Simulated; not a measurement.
Write the native input for the program that does the following.

```
Task                  : relaxation of cell and atoms
Functional            : PBEsol
Potentials or basis   : built-in PAW
Cutoff                : 420 eV (not typed: the program's choice for these potentials)
k mesh                : 9 × 9 × 9
Occupations           : fermi-dirac, width 0.05 eV
Spin                  : no spin polarisation
Target pressure       : 30 GPa
Target pressure (GPa) : 30
```

The system is CuPd (Skaergaardite).

```xyz
2
Lattice="2.9880 0.0000 0.0000 0.0000 2.9880 0.0000 0.0000 0.0000 2.9880" Properties=species:S:1:pos:R:3 pbc="T T T"
Pd    1.4940    1.4940    1.4940
Cu    0.0000    0.0000    0.0000
```

One way to write it, as run:

input.yaml

```yaml
crystal:
  lattice:
    - [2.988, 0.0, 0.0]
    - [0.0, 2.988, 0.0]
    - [0.0, 0.0, 2.988]
  atoms:
    - { symbol: Pd, position: [0.5, 0.5, 0.5] }
    - { symbol: Cu, position: [0.0, 0.0, 0.0] }
hamiltonian:
  xc: pbesol
  pseudopotentials: { kind: paw }
kpoints:
  mp_grid: { grid: [9, 9, 9] }
scf:
  occupations: { method: fermi_dirac, width: 0.05 }
output:
  forces: true
  stress: true
  eigenvalues: true
relax:
  f_tol: 0.01
  max_steps: 40
  cell: { stress_tol: 0.05, p_target: 30.0 }
```

Potentials or basis: built-in PAW.

Run with:

```sh
$ dft run input.yaml --threads 2 --pin off --max-ram 5632MiB --backend cpu --events-out ev --progress --plain --runs-dir out
```

It gave:

- Relaxed volume: 11.53 Å³/atom
- Relaxed cell: a = 2.846 Å, b = 2.846 Å, c = 2.846 Å, α = 90.00°, β = 90.00°, γ = 90.00°
- Space group after relaxing (to 0.05 Å): Pm-3m (No. 221)
- Energy change on relaxing (the enthalpy is what falls): +116.6 meV/atom
- Ionic steps: 7
- Pressure after relaxing: 30.0 GPa
- Band gap on the k mesh: none (metal or under the smearing width)

Caveat: the plane-wave basis is chosen anew once the cell has moved, so the energies of steps on either side of that aren't comparable; the PAW data sets come from PBE, with cores solved anew for the run's functional, which leaves a small shift of forces and pressure.

Wall time 4.4 s on 2 threads of Intel(R) Xeon(R) 6975P-C (Granite Rapids), with other jobs on the host, peak memory 0.35 GiB.
